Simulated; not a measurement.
Relaxed bulk Hf₃N₂, space group R-3m (No. 166):

```yaml
crystal:
  lattice:
    - [1.61304, 0.93129, 7.79384]
    - [-1.61304, 0.93129, 7.79384]
    - [0.00000, -1.86257, 7.79384]
  atoms:
    - { symbol: Hf, position: [0.77927, 0.77927, 0.77927] }
    - { symbol: Hf, position: [0.22073, 0.22073, 0.22073] }
    - { symbol: Hf, position: [0.00000, 0.00000, 0.00000] }
    - { symbol: N, position: [0.61149, 0.61149, 0.61149] }
    - { symbol: N, position: [0.38851, 0.38851, 0.38851] }
```

Miller indices refer to the conventional cell of R-3m (No. 166), a = 3.226 Å, b = 3.226 Å, c = 23.382 Å, α = 90.00°, β = 90.00°, γ = 120.00°.

Consider the (001) slab of 8 planes, 10.4 Å thick with 15 Å of vacuum as cut; outer planes N (top) and N (bottom), all atoms relaxed.

All numbers below come from DFT PBE, scalar-relativistic, plane waves, PAW. Cutoff 420 eV; k points 12×12×1 on the computed 8-atom cell (Γ-centred); Gaussian smearing, width 0.10 eV; no spin polarisation. The cell repeats along c with a dipole correction in the vacuum.

The slab isn't stoichiometric (HfN), so its surface energy depends on the chemical potentials; it is given with the excess atoms taken from the elements' standard states. The slab's inner planes relax by over 3 % too, so it holds no bulk-like region.

(1) Give the surface energy in the limit rich in the excess atoms' elements.

(2) Predict the work function.

(3) The top two planes lie 1.290 Å apart in the bulk. How does relaxation change this?

With no bulk-like middle, the error of these values can't be bounded. Other terminations of this plane can be more stable.

Spin-orbit coupling is left out, which matters for the bands of heavy elements. Hf3N2 comes from a database of computed cells and wasn't matched to a measured crystal.

Results:

(1) -0.19 J/m².

(2) 5.99 eV.

(3) The spacing becomes 0.779 Å (-39.6 %).

The top two spacings change in opposite senses (-39.6 and +30.3 %).

The negative surface energy doesn't mean that Hf₃N₂ would cleave spontaneously. The slab holds more nitrogen than the bulk, and taking that excess from N₂ credits the surface with the strongly exothermic formation of Hf–N bonds. In this limit the bulk itself should convert to nitrogen-richer nitrides such as rocksalt HfN, so the value probably lies outside the range where Hf₃N₂ can be in equilibrium. At lower nitrogen chemical potential the surface energy of this termination rises.

The cut strips the outer N of its Hf neighbours on the vacuum side. It sinks towards the Hf plane below and strengthens the remaining polar covalent N 2p–Hf 5d bonds. The expansion of the next spacing fits this picture: the Hf binds more tightly to the outer N and more loosely to the N beneath.

The work function is well above that of hafnium metal, as expected for negatively charged N outside Hf. The inward relaxation probably reduces this surface dipole without removing it.

Wall-clock times, where recorded: PBE single point (2 runs, 5 to 8 atoms), 19 to 23 s each; PBE relaxation (8 atoms), 2.7 min; PBE cell relaxation (5 atoms), 6.5 min. They ran on 2 threads of Arm Neoverse V2. Launch command: `dft run input.yaml --threads 2 --pin off --max-ram 5632MiB --backend cpu --events-out ev --progress --plain --runs-dir out`. This isn't a like-for-like benchmark. The hosts were shared, so the times are rough. The program was a development build.
